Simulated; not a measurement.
## Band structure of HgI

```xyz
4
Lattice="-2.4600 2.4600 5.8050 2.4600 -2.4600 5.8050 2.4600 2.4600 -5.8050" Properties=species:S:1:pos:R:3 pbc="T T T"
Hg    0.0000    0.0000    1.3468
Hg    0.0000    0.0000   10.2632
I     0.0000    0.0000    4.0287
I     0.0000    0.0000    7.5813
```

Atom numbers follow the list: Hg1, Hg2, I3, I4.

The cell is COD entry 1011078, as deposited and not checked against the literature; nothing was relaxed. It is an old determination, and later ones may differ.

Spin–orbit coupling is left out, though it moves levels of the heavy atoms by tenths of an eV or more.

All numbers below come from DFT, PBE, all-electron LAPW, scalar-relativistic.

Settings: a Γ-centred 5×5×7 k mesh, Fermi–Dirac smearing of 0.02 eV, basis error target 0.5 meV/atom, no spin polarisation; this mesh doesn't keep the crystal's whole symmetry, which leaves small spurious terms.

Points in fractions of the reciprocal vectors of this cell: Γ (0, 0, 0), X (0, 0, 0.5), P (0.25, 0.25, 0.25), N (0, 0.5, 0), M (0.5, 0.5, -0.5), S (0.295, 0.705, -0.295), S0 (-0.295, 0.295, 0.295). The path joins them by straight lines in the order Γ–X–P–N–Γ–M–S–S0–Γ; legs that retrace an earlier one aren't tabulated. Energies are in eV from the top of the valence band.

Question: Is there a gap, and where are the band edges?

Answer: 1.54 eV, indirect from the line S0 (-0.295, 0.295, 0.295)–Γ to the line Γ–M (0.5, 0.5, -0.5).

Question: List the levels between -5 and 5 eV at the symmetry points.

Answer: 
Γ: -3.25, -2.92, -2.68, -1.55 (×2), -0.97 (×2), 3.19, 4.99 (×2)
X: -3.63, -2.98, -2.56, -2.29, -1.67, -1.54, -0.91, 2.94, 4.51
P: -3.34, -3.33, -2.69 (×2), -1.17 (×2), -0.49, 1.62, 4.96 (×2)
N: -4.25, -3.89, -0.99, -0.92, -0.77, -0.72, -0.05, 2.31, 3.27, 4.23, 4.68
M: -4.03, -2.25, -2.09 (×2), -0.78, -0.53 (×2), 2.50, 4.60
S: -4.45, -3.23, -1.89, -1.27, -0.56, -0.37, -0.12, 3.29, 3.56, 4.47, 4.78
S0: -4.45, -3.23, -1.89, -1.27, -0.56, -0.37, -0.12, 3.29, 3.56, 4.47, 4.78

Kohn–Sham gaps of semilocal functionals usually fall short of measured ones.

Cost: the run behind this (4 atoms in its input) took 6.2 min of wall time on one thread (processor not recorded). The program was a development build.
